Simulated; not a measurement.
## FeCo$_{3}$: how the plane-wave cutoff moves the results

Method: DFT r2SCAN, scalar-relativistic, plane waves, PAW.

```cif
data_structure
_symmetry_space_group_name_H-M 'P 1'
_symmetry_Int_Tables_number 1
_cell_length_a 3.5723
_cell_length_b 3.5691
_cell_length_c 3.5077
_cell_angle_alpha 90.751
_cell_angle_beta 90.584
_cell_angle_gamma 90.881
_cell_volume 44.71
loop_
_atom_site_label
_atom_site_type_symbol
_atom_site_fract_x
_atom_site_fract_y
_atom_site_fract_z
_atom_site_occupancy
Fe1 Fe 0.02607 0.03260 0.95222 1
Co1 Co 0.45795 0.48838 0.94867 1
Co2 Co 0.50974 0.95252 0.51855 1
Co3 Co 0.01070 0.44781 0.49905 1
```

```json
{
 "Γ-centred k-mesh": "8×8×8",
 "occupation rule": "Gaussian smearing, 0.1 eV",
 "list of starting moments (μB, in atom order)": "3.08 2.08 2.1 2.07",
 "check for lower electronic states after the SCF": "asked for but not made",
 "valence charge of the PAW sets": "Fe 16, Co 17"
}
```

The atoms are held and the plane-wave cutoff is swept. Energies are extrapolated to zero smearing and count from the reference run, 600 eV. The cell was strained and its atoms displaced at random, so that forces don't vanish. Pressure is positive in compression and holds a correction for the finite cutoff (Pulay stress).

Times are rough; the reference took 3.7 min on 1 thread of AMD EPYC 9R45 96-Core Processor (Zen 5) (shared host), peak memory 1.5 GiB.

(1) One run gave ΔE = 45.4 meV/atom and P = 9.27 GPa. Which plane-wave cutoff did it use, of 200, 250, 300, 350, 500?

The check for lower electronic states wasn't made in the runs 200, 250, 300, 350, 500, 600. Moments started parallel; other magnetic orders weren't tried and can lie lower.

Answers

(1) 350 eV. All runs:

```
cutoff (eV)  ΔE (meV/atom) P (GPa) largest change of a force component (eV/Å) cell moment (μB) plane waves at Γ  wall time (s)
        200          20401   -15.22                                       2.932              7.68               269            150
        250           3820    16.51                                       0.737              8.02               411            100
        300            518    10.92                                       0.237              8.05               505            110
        350           45.4     9.27                                       0.034              8.08               677            110
        500           1.51     9.17                                       0.002              8.08              1145            180
        600           0.00     9.19                                       0.000              8.08              1483            220
```